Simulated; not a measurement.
A plane-wave DFT run (scalar-relativistic PAW potentials unless the input names others): input and command.

```yaml
crystal:
  lattice:
    - [4.19565578, 0.0, 0.0]
    - [-2.09782789, 3.6335444911, 0.0]
    - [0.0, 0.0, 10.9342165552]
  atoms:
    - { symbol: As, position: [0.3333333333, 0.6666666667, 0.25] }
    - { symbol: As, position: [0.6666666667, 0.3333333333, 0.75] }
basis:
  ecutwfc: 420
kpoints:
  mp_grid: { grid: [1, 1, 1] }
hamiltonian:
  xc: pbesol
scf:
  occupations: { method: gaussian, width: 0.1 }
  max_iter: 100
output:
  forces: true
  eigenvalues: true
  stress: true
```

```bash
dft run input.yaml --threads 1 --pin off --max-ram 1331MiB --backend cpu --events-out ev --progress --plain --runs-dir out
```

Abridged log:
```
Basis set: ecut = 420 eV, 3187 PW (Γ), exchange–correlation on 60×60×150 points (8 copies of the dense FFT grid, shifted against one another)
Bands: 19, of which v1, the nominal top of the filled ones, is band 15 counted from 1 (14 counted from 0)
Symmetry: 24 space group operations
k-points: 1
SCF iter   1: F=—  HF=-9616.474747 eV  |F-HF|=—  |Δ(HF+E_count)|=         —  Δρ=2.24e-2  dr2=1.56e0  ethr=1.77e-3  ⟨swp⟩=6.0  Hψ=83  notcnv=0
SCF iter   2: F=—  HF=-9615.877303 eV  |F-HF|=—  |Δ(HF+E_count)|=   5.97e-1  Δρ=8.14e-3  dr2=2.17e-1  ethr=1.77e-3  ⟨swp⟩=2.0  Hψ=36  notcnv=0
SCF iter   3: F=—  HF=-9615.910752 eV  |F-HF|=—  |Δ(HF+E_count)|=   3.34e-2  Δρ=3.23e-3  dr2=4.24e-2  ethr=7.24e-4  ⟨swp⟩=3.0  Hψ=38  notcnv=0
SCF iter   4: F=—  HF=-9615.919305 eV  |F-HF|=—  |Δ(HF+E_count)|=   8.55e-3  Δρ=1.44e-3  dr2=7.80e-3  ethr=1.41e-4  ⟨swp⟩=2.0  Hψ=38  notcnv=0
SCF iter   5: F=—  HF=-9615.910951 eV  |F-HF|=—  |Δ(HF+E_count)|=   8.35e-3  Δρ=7.61e-4  dr2=1.46e-3  ethr=2.60e-5  ⟨swp⟩=2.0  Hψ=37  notcnv=0
SCF iter   6: F=—  HF=-9615.912470 eV  |F-HF|=—  |Δ(HF+E_count)|=   1.52e-3  Δρ=1.50e-4  dr2=5.92e-5  ethr=4.86e-6  ⟨swp⟩=2.0  Hψ=28  notcnv=0
SCF iter   7: F=—  HF=-9615.912502 eV  |F-HF|=—  |Δ(HF+E_count)|=   3.17e-5  Δρ=1.72e-5  dr2=4.06e-7  ethr=1.97e-7  ⟨swp⟩=2.0  Hψ=37  notcnv=0
SCF iter   8: F=-9615.912504 eV  HF=-9615.912504 eV  |F-HF|=2.80e-8  |Δ(HF+E_count)|=   1.73e-6  Δρ=1.79e-6  dr2=5.90e-9  ethr=3.33e-10  ⟨swp⟩=6.0  Hψ=89  notcnv=0
SCF 1 converged in 8 iterations: F = -9615.912504 eV  dr2 = 5.90e-9
SCF converged after 8 iterations
Free energy (F): -9615.912504 eV
Harris-Foulkes:  -9615.912504 eV  (|F-HF|=2.80e-8)
Internal energy: -9615.732928 eV  (E = F + TS)
E sigma→0 (E₀):  -9615.822716 eV
Entropy (-TS):   -0.179575 eV (-89.788 meV/atom)
Fermi energy:    -0.891907 eV
--- Forces (eV/Å), atoms counted from 1 ---
  atom   1  As     0.00000000     0.00000000     0.00000000
  atom   2  As     0.00000000     0.00000000     0.00000000
--- Stress (GPa, compression-positive) ---
       -2.978496       0.000000       0.000000
        0.000000      -2.978496       0.000000
        0.000000       0.000000       0.213027
  P = ⅓ Tr σ = -1.9147 GPa (-19.147 kbar)
```

Task: What should be changed?

Result: The fault is one k-point for a small cell (kpoints.mp_grid.grid: [12, 12, 4] → [1, 1, 1], the first being the value of the sound run). Setting it back cures it. The run converged all the same, with an energy at zero smearing 1.4 eV/atom above the reference's, pressure -1.91 GPa, largest force 0.000 eV/Å, no gap on the mesh, so convergence alone doesn't show that an input is right. A reference run from the same start on usual settings converged with pressure -4.10 GPa, largest force 0.000 eV/Å, no gap on the mesh.

Run times: of two timed runs behind this (inputs of 2 atoms), the shorter took 1.7 s of wall time and the longer 16 s, on one thread (processor not recorded). For example: PBEsol single point, 16 s. The program was a development build.
